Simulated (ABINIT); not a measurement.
# Si (Fd-3m) in ABINIT: a series of runs, part 2 of 2

ABINIT 10.8.3 (patched build). Earlier steps stand in the parts before.

## (4) Band structure, r2SCAN

run.abi

```
ndtset 2

pp_dirpath "./"
pseudos "Si.upf"

acell 3.8492788627 3.8492788627 3.8492788627 Angstrom
rprim
     0.0000000000     0.7071067812     0.7071067812
     0.7071067812     0.0000000000     0.7071067812
     0.7071067812     0.7071067812     0.0000000000
ntypat 1
znucl 14
natom 2
typat 1 1
xcart
     5.1435532945     5.1435532945     5.1435532945
     7.7153299417     7.7153299417     7.7153299417

ecut 598.650497 eV

ixc -497498
usekden 1
nc_xccc_gspace 1
boxcutmin 3.0

occopt 3
tsmear 0.05 eV

nstep 100

iomode 3
prtwf 0
prteig 0
prtebands 0
enunit 1
prtden1 1
prtkden1 1

kptopt1 1
ngkpt1 8 8 8
nshiftk1 1
shiftk1 0.0 0.0 0.0
nband1 8
tolvrs1 1.0e-9

iscf2 -2
getden2 1
getkden2 1
nband2 12
nbdbuf2 2
tolwfr2 1.0e-12
kptopt2 -9
ndivsm2 5
prteig2 1
kptbounds2
     0.0000000000     0.0000000000     0.0000000000
     0.5000000000     0.0000000000     0.5000000000
     0.5000000000     0.2500000000     0.7500000000
     0.3750000000     0.3750000000     0.7500000000
     0.0000000000     0.0000000000     0.0000000000
     0.5000000000     0.5000000000     0.5000000000
     0.6250000000     0.2500000000     0.6250000000
     0.5000000000     0.2500000000     0.7500000000
     0.5000000000     0.5000000000     0.5000000000
     0.3750000000     0.3750000000     0.7500000000
```

Potentials or basis: PseudoDojo NC SR PBE v0.5 standard.

Command:

```sh
$ abinit run.abi > log 2>&1
```

run.abo:

```text
.Version 10.8.3 of ABINIT
 DATASET    1 : space group Fd -3 m (#227); Bravais cF (face-center cubic)
================================================================================
 Values of the parameters that define the memory need for DATASET  1.
     intxc =       0    ionmov =       0      iscf =       7    lmnmax =       6
     lnmax =       6     mgfft =      48  mpssoang =       3    mqgrid =    3001
     natom =       2  nloc_mem =       1    nspden =       1   nspinor =       1
    nsppol =       1      nsym =      48    n1xccc =    2501    ntypat =       1
    occopt =       3   xclevel =       2
       mpw =        1356          nfft =      110592          nkpt =          29
================================================================================
================================================================================

 DATASET    2 : space group Fd -3 m (#227); Bravais cF (face-center cubic)
================================================================================
 Values of the parameters that define the memory need for DATASET  2.
     intxc =       0    ionmov =       0      iscf =      -2    lmnmax =       6
     lnmax =       6     mgfft =      48  mpssoang =       3    mqgrid =    3001
     natom =       2  nloc_mem =       1    nspden =       1   nspinor =       1
    nsppol =       1      nsym =      48    n1xccc =    2501    ntypat =       1
    occopt =       3   xclevel =       2
       mpw =        1363          nfft =      110592          nkpt =          87
================================================================================
================================================================================

--------------------------------------------------------------------------------
------------- Echo of variables that govern the present computation ------------
--------------------------------------------------------------------------------
 -outvars: echo values of preprocessed input variables --------
            acell      7.2740828327E+00  7.2740828327E+00  7.2740828327E+00 Bohr
              amu      2.80855000E+01
        boxcutmin      3.00000000E+00
             ecut      2.20000000E+01 Hartree
           enunit           1
           getden1          0
           getden2          1
          getkden1          0
          getkden2          1
             iscf1          7
             iscf2         -2
                       outvar_i_n : Printing only first  50 k-points.
              ixc     -497498
           jdtset        1    2
                       outvar_i_n : Printing only first  50 k-points.
           kptopt1          1
           kptopt2         -9
         kptrlatt        8    0    0      0    8    0      0    0    8
          kptrlen1     5.81926627E+01
          kptrlen2     3.00000000E+01
            natom           2
            nband1          8
            nband2         12
           nbdbuf1          0
           nbdbuf2          2
   nc_xccc_gspace           1
           ndtset           2
           ndivsm1          0
           ndivsm2          5
            ngfft          48      48      48
             nkpt1         29
             nkpt2         87
            nstep         100
             nsym          48
           ntypat           1
           occopt           3
        prtebands           0
           prteig1          0
           prteig2          1
          prtkden           1
            prtwf           0
            rprim      0.0000000000E+00  7.0710678120E-01  7.0710678120E-01
[... 655 lines left out ...]
  6.24E-13  4.28E-13  1.62E-05  6.27E-04
 -1.6539E-01 -1.2599E-01 -9.1195E-03  6.1517E-02  2.0650E-01  3.1934E-01
  4.4737E-01  4.7020E-01  4.7544E-01  4.9182E-01  7.2672E-01  7.4413E-01

Result for kinetic energy density :

--------------------------------------------------------------------------------
 Total kinetic energy density [Ha/Bohr^3]
)     Maximum=    5.4315E-02  at reduced coord.    0.6667    0.7708    0.7708
)     Minimum=    1.7627E-03  at reduced coord.    0.0000    0.0000    0.0000
   Integrated=    3.0523E+00
--------------------------------------------------------------------------------

--- !ResultsGS
iteration_state: {dtset: 2, }
comment   : Summary of ground state results
lattice_vectors:
- [  0.0000000,   5.1435533,   5.1435533, ]
- [  5.1435533,   0.0000000,   5.1435533, ]
- [  5.1435533,   5.1435533,   0.0000000, ]
lattice_lengths: [   7.27408,    7.27408,    7.27408, ]
lattice_angles: [ 60.000,  60.000,  60.000, ] # degrees, (23, 13, 12)
lattice_volume:   2.7215714E+02
convergence: {deltae:  0.000E+00, res2:  0.000E+00, residm:  9.985E-13, diffor:  0.000E+00, }
etotal    :  -8.53266958E+00
entropy   :   0.00000000E+00
fermie    :   1.69325492E-01
cartesian_stress_tensor: null
pressure_GPa: null
xred      :
- [  5.0000E-01,   5.0000E-01,   5.0000E-01, Si]
- [  7.5000E-01,   7.5000E-01,   7.5000E-01, Si]
cartesian_forces: null
force_length_stats: {min: null, max: null, mean: null, }
...

 Integrated electronic density in atomic spheres:
 ------------------------------------------------
 Atom  Sphere_radius  Integrated_density
    1        2.00000          1.76880564
    2        2.00000          1.76880564
================================================================================

 ----iterations are completed or convergence reached----

 Mean square residual over all n,k,spin=   46.669E-14; max=  99.848E-14
 reduced coordinates (array xred) for    2 atoms
       0.499999999567      0.499999999567      0.499999999567
       0.749999999567      0.749999999567      0.749999999567

 cartesian coordinates (angstrom) at end:
    1      2.72185118418541     2.72185118418541     2.72185118418541
    2      4.08277677745791     4.08277677745791     4.08277677745791
 length scales=  7.274082832749  7.274082832749  7.274082832749 bohr
              =  3.849278862700  3.849278862700  3.849278862700 angstroms
 Eigenvalues (   eV  ) for nkpt=  87  k points:
 kpt#   1, nband= 12, wtk=  1.00000, kpt=  0.0000  0.0000  0.0000 (reduced coord)
  -8.38988    4.25891    4.25891    4.25891    6.95444    6.95444    6.95444    7.65721
  12.50067   12.50067   12.73444   16.25592
 kpt#   2, nband= 12, wtk=  1.00000, kpt=  0.0357  0.0000  0.0357 (reduced coord)
  -8.36653    4.09524    4.15848    4.15848    6.89976    7.08448    7.08448    7.81609
  12.31694   12.52695   12.83550   16.30334
 kpt#   3, nband= 12, wtk=  1.00000, kpt=  0.0714  0.0000  0.0714 (reduced coord)
  -8.29655    3.67650    3.90344    3.90344    6.74777    7.42801    7.42801    8.20562
  11.87180   12.60576   13.12616   16.41968
 kpt#   4, nband= 12, wtk=  1.00000, kpt=  0.1071  0.0000  0.1071 (reduced coord)
  -8.18013    3.11880    3.57258    3.57258    6.52724    7.90539    7.90539    8.64421
  11.38411   12.73707   13.57626   16.62355
 kpt#   5, nband= 12, wtk=  1.00000, kpt=  0.1429  0.0000  0.1429 (reduced coord)
  -8.01760    2.49385    3.21905    3.21905    6.27000    8.46217    8.46217    8.87498
  11.14179   12.92084   14.15124   16.90634
 kpt#   6, nband= 12, wtk=  1.00000, kpt=  0.1786  0.0000  0.1786 (reduced coord)
  -7.80942    1.83634    2.87105    2.87105    6.00265    8.67265    9.06857    9.06857
[... 230 lines left out ...]
  -5.44609   -2.93645    0.60902    2.28079    6.34589    9.33575    9.59336   11.46049
  13.69622   13.91277   16.74646   18.56932
 kpt#  84, nband= 12, wtk=  1.00000, kpt=  0.4167  0.4167  0.6667 (reduced coord)
  -5.22342   -2.95280    0.15970    2.09610    6.12496   10.10000   10.24096   10.78434
  13.54850   13.63559   17.56195   19.08586
 kpt#  85, nband= 12, wtk=  1.00000, kpt=  0.4028  0.4028  0.6944 (reduced coord)
  -4.97142   -3.04922   -0.14641    1.92914    5.92108    9.94613   10.93610   11.09479
  13.34028   13.41167   18.54445   19.58413
 kpt#  86, nband= 12, wtk=  1.00000, kpt=  0.3889  0.3889  0.7222 (reduced coord)
  -4.70896   -3.23317   -0.27880    1.78685    5.75004    9.30437   11.63183   11.95668
  13.11126   13.27888   19.54991   20.02975
 kpt#  87, nband= 12, wtk=  1.00000, kpt=  0.3750  0.3750  0.7500 (reduced coord)
  -4.50059   -3.42823   -0.24816    1.67396    5.61924    8.68964   12.17348   12.79486
  12.93748   13.38307   19.77496   20.24887

== END DATASET(S) ==============================================================
================================================================================

 -outvars: echo values of variables after computation  --------
            acell      7.2740828327E+00  7.2740828327E+00  7.2740828327E+00 Bohr
           etotal1    -8.5326695765E+00
            fcart1     3.9262428138E-29  3.9262428138E-29 -6.5437380229E-29
                      -3.9262428138E-29 -3.9262428138E-29  6.5437380229E-29
            rprim      0.0000000000E+00  7.0710678120E-01  7.0710678120E-01
                       7.0710678120E-01  0.0000000000E+00  7.0710678120E-01
                       7.0710678120E-01  7.0710678120E-01  0.0000000000E+00
           strten1    -2.9104257109E-05 -2.9104257109E-05 -2.9104257109E-05
                       0.0000000000E+00  0.0000000000E+00  0.0000000000E+00
           xangst      2.7218511842E+00  2.7218511842E+00  2.7218511842E+00
                       4.0827767775E+00  4.0827767775E+00  4.0827767775E+00
             xred      4.9999999957E-01  4.9999999957E-01  4.9999999957E-01
                       7.4999999957E-01  7.4999999957E-01  7.4999999957E-01
 Calculation completed.
```

Hardware: 1 thread of Arm Neoverse V1, shared host.

What came out:

```
Free energy                                           : -232.1858 eV
Pressure                                              : 0.9 GPa
Band gap on the k mesh                                : 0.74 eV, indirect (least direct gap 2.70 eV)
Band gap along the path                               : 0.70 eV, indirect (least direct gap 2.70 eV)
Valence electrons inside the program's atomic spheres : Si 1.77 (radii [1.0584] Å)
```

Levels at the corners of the path, in eV from the valence-band top:
```csv
point,band 1,band 2,band 3,band 4,band 5,band 6,band 7,band 8,band 9
Γ,-12.65,0.00,0.00,0.00,2.70,2.70,2.70,3.40,8.24
X,-8.31,-8.31,-3.04,-3.04,0.85,0.85,10.70,10.70,11.78
W,-8.15,-8.15,-4.04,-4.04,4.61,4.61,5.28,5.28,11.27
K,-8.76,-7.69,-4.51,-2.58,1.36,4.43,7.91,8.54,8.68
Γ,-12.65,0.00,0.00,0.00,2.70,2.70,2.70,3.40,8.24
L,-10.23,-7.35,-1.29,-1.29,1.62,3.57,3.57,8.26,11.30
U,-8.76,-7.69,-4.51,-2.58,1.36,4.43,7.91,8.54,8.68
W,-8.15,-8.15,-4.04,-4.04,4.61,4.61,5.28,5.28,11.27
L,-10.23,-7.35,-1.29,-1.29,1.62,3.57,3.57,8.26,11.30
K,-8.76,-7.69,-4.51,-2.58,1.36,4.43,7.91,8.54,8.68
```

Caveat: a meta-GGA on potentials with a model core is unreliable; the potentials were made for another functional, which shifts forces and pressure.

## (5) Summary

| level | potentials or basis | cutoff (eV) | fine-grid cutoff | gap on the mesh (eV) | pressure (GPa) |
| --- | --- | --- | --- | --- | --- |
| SOGGA | JTH PAW PBE v2.0 | 408 | 816.342 eV | 0.46 | -1.3 |
| r2SCAN | PseudoDojo NC SR PBE v0.5 stringent | 599 | - | 0.74 | 0.9 |
| r2SCAN | PseudoDojo NC SR PBE v0.5 standard | 599 | - | 0.74 | 0.9 |

Alike in all rows: task band structure; no spin polarisation; cell as given; k mesh 8 × 8 × 8; smearing fermi-dirac 0.05 eV.

Caveats: a meta-GGA on potentials with a model core is unreliable (some runs); the potentials were made for another functional, which shifts forces and pressure (some runs); the PAW data sets were made with another functional, which shifts forces and pressure a little (some runs).

Total energies depend on the potentials used, so only differences within one code and one set of settings carry meaning.
